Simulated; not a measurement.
(100) slab cut from the bulk of SnS$_{2}$, P-3m1 (No. 164); the slab's formula is SnS2:

```yaml
crystal:
  lattice:
    - [3.65143, 0.00000, 0.00000]
    - [0.00000, 6.05869, 0.00000]
    - [0.00000, 0.00000, 26.59484]
  atoms:
    - { symbol: Sn, position: [0.50000, 0.00000, 0.28201] }
    - { symbol: S, position: [0.00000, 0.24324, 0.32164] }
    - { symbol: S, position: [0.50000, 0.75676, 0.36128] }
    - { symbol: Sn, position: [0.00000, 0.00000, 0.40091] }
    - { symbol: S, position: [0.50000, 0.24324, 0.44055] }
    - { symbol: S, position: [0.00000, 0.75676, 0.48018] }
    - { symbol: Sn, position: [0.50000, 0.00000, 0.51982] }
    - { symbol: S, position: [0.00000, 0.24324, 0.55945] }
    - { symbol: S, position: [0.50000, 0.75676, 0.59909] }
    - { symbol: Sn, position: [0.00000, 0.00000, 0.63872] }
    - { symbol: S, position: [0.50000, 0.24324, 0.67836] }
    - { symbol: S, position: [0.00000, 0.75676, 0.71799] }
```

Theory: DFT PBEsol, scalar-relativistic, plane waves, PAW. Cutoff 420 eV; k points 7×5×1 on the computed 12-atom cell (Γ-centred); Gaussian smearing, width 0.05 eV; no spin polarisation. A dipole correction removes the field between periodic images along c.

(1) What forces act on the atoms?

Results:

(1)
| atom | Fx (eV/Å) | Fy (eV/Å) | Fz (eV/Å) |
| --- | --- | --- | --- |
| Sn1 | 0.000 | 0.021 | -0.164 |
| S2 | 0.000 | -0.028 | -0.018 |
| S3 | 0.000 | 0.013 | 0.061 |
| Sn4 | 0.000 | 0.004 | 0.233 |
| S5 | 0.000 | -0.018 | -0.083 |
| S6 | 0.000 | -0.007 | -0.119 |
| Sn7 | 0.000 | -0.012 | 0.146 |
| S8 | 0.000 | 0.031 | -0.127 |
| S9 | 0.000 | -0.056 | -0.218 |
| Sn10 | 0.000 | 0.002 | 0.831 |
| S11 | 0.000 | -0.473 | 0.078 |
| S12 | 0.000 | 0.524 | -0.620 |

Wall time of the runs: PBEsol cell relaxation (3 atoms), 3.9 s on 4 threads of AMD EPYC 7R13 (Zen 3); PBEsol single point (12 atoms), 75 s on one thread (processor not recorded). The times give a sense of scale, and aren't a controlled comparison. Some hosts were shared, and the program was a development build.
